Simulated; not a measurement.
Relaxing GaIr

Theory: DFT r2SCAN, scalar-relativistic, plane waves, PAW. Settings: 500 eV cutoff, 14×14×14 k-mesh, Gaussian smearing of 0.10 eV, no spin polarisation.

What was changed: relaxed at 8 GPa.

Spin–orbit coupling is left out, which can shift energies with elements as heavy as these.

Other phases may be more stable at this pressure.

Command:

```bash
dft run input.yaml --threads 1 --pin off --max-ram 2560MiB --backend cpu --events-out ev --progress --plain --runs-dir out
```

Input:

```yaml
crystal:
  lattice:
    - [2.9949666294, 0.0, 0.0]
    - [0.0, 2.9949666294, 0.0]
    - [0.0, 0.0, 2.9949666294]
  atoms:
    - { symbol: Ga, position: [0.0, 0.0, 0.0] }
    - { symbol: Ir, position: [0.5, 0.5, 0.5] }
basis:
  ecutwfc: 500
kpoints:
  mp_grid: { grid: [14, 14, 14] }
hamiltonian:
  xc: r2scan
scf:
  occupations: { method: gaussian, width: 0.1 }
output:
  forces: true
  stress: true
  eigenvalues: true
relax:
  adjacent_minimum: "off"
  f_tol: 0.008
  max_steps: 50
  cell: { stress_tol: 0.08, p_target: 8.0 }
```

F is the free energy. Steps run on the plane waves of an earlier cell, but the last one, and at times one on the way, on a freshly chosen basis, so a repeated geometry can differ a little in energy. The relaxation lowers the enthalpy F + PV at the target pressure, so F itself can rise.

Steps:

```csv
step,F − F(1) (eV),largest force component (eV/Å),V (Å³/atom),P (GPa)
1,0.0000,0.000,13.432,8.18
2,-0.0015,0.000,13.447,7.87
3,-0.0009,0.000,13.441,8.00
4,-0.0009,0.000,13.441,8.00
```

Relaxed structure:

```cif
data_structure
_symmetry_space_group_name_H-M 'P 1'
_symmetry_Int_Tables_number 1
_cell_length_a 2.9956
_cell_length_b 2.9956
_cell_length_c 2.9956
_cell_angle_alpha 90.000
_cell_angle_beta 90.000
_cell_angle_gamma 90.000
_cell_volume 26.88
loop_
_atom_site_label
_atom_site_type_symbol
_atom_site_fract_x
_atom_site_fract_y
_atom_site_fract_z
_atom_site_occupancy
Ga1 Ga 0.00000 0.00000 0.00000 1
Ir1 Ir 0.50000 0.50000 0.50000 1
```

The structure is cubic, space group Pm-3m (No. 221). Conventional cell: a = 2.996 Å, b = 2.996 Å, c = 2.996 Å, α = 90.00°, β = 90.00°, γ = 90.00°. Around Ga (site symmetry m-3m) lie 8 Ir at 2.59 Å. Around Ir (site symmetry m-3m) lie 8 Ga at 2.59 Å.

The run converged. It took 15 s on 1 thread of Intel(R) Xeon(R) 6975P-C (Granite Rapids) (shared host), peak memory 0.49 GiB.